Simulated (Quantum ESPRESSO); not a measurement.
## Te2Au under changes of volume

One of the cells (26.840 Å³/atom); the others are scaled copies at fixed shape and fractional positions:

```
Au Te
1.0
     3.59735   -2.20730    0.00000
     3.59735    2.20730    0.00000
    -0.00336    0.00000    5.07030
Au Te
1 2
Direct
  0.00000 0.00000 0.00000
  0.31065 0.31065 0.71167
  0.68935 0.68935 0.28833
```

```yaml
Program: Quantum ESPRESSO 7.5
Functional: PBE
Potentials_or_basis: PseudoDojo 0.4.1 SR PBE standard
Cutoff: 1088 eV
Density_cutoff: 4354 eV
k_mesh: 5 × 5 × 4
Occupations: fermi-dirac, width 0.05 eV
Spin: no spin polarisation
```

```csv
volume (Å³/atom),energy over the lowest point (meV/atom),pressure (GPa),largest force (eV/Å)
25.230,?,?,?
25.767,24.29,5.0,0.572
26.303,10.71,3.2,0.432
26.840,2.82,1.6,0.307
27.377,0.00,0.1,0.199
27.914,1.67,-1.1,0.117
28.451,7.33,-2.2,0.099
```

**Question.** What does the run at 25.230 Å³/atom give?

**Answer.** Energy over the lowest point 44.28 meV/atom; pressure 7.0 GPa; largest force 0.727 eV/Å.

Worked out: A Birch-Murnaghan fit of order 3 (a polynomial in V^(-2/3)) to the other rows has its minimum at 27.43 Å³/atom with B0 = V·E''(V) = 68 GPa and B' = 5.1 at fixed shape and positions, which overstates the stiffness. It gives 44.34 meV/atom at 25.230 Å³/atom, against the run's 44.28, and -dE/dV = 7.0 GPa, against 7.0.

Energies are extrapolated to zero smearing.

Cost: 7 timed runs behind this (PBE single point; inputs of 3 atoms) took 1.9 to 2.3 min of wall time each (median 2.2 min), on one thread of Intel Xeon at 2.8 GHz (Skylake/Cascade Lake). Launch command: `OMP_NUM_THREADS=1 pw.x -in pw.in > pw.out`. The hosts were shared, so the times are rough.
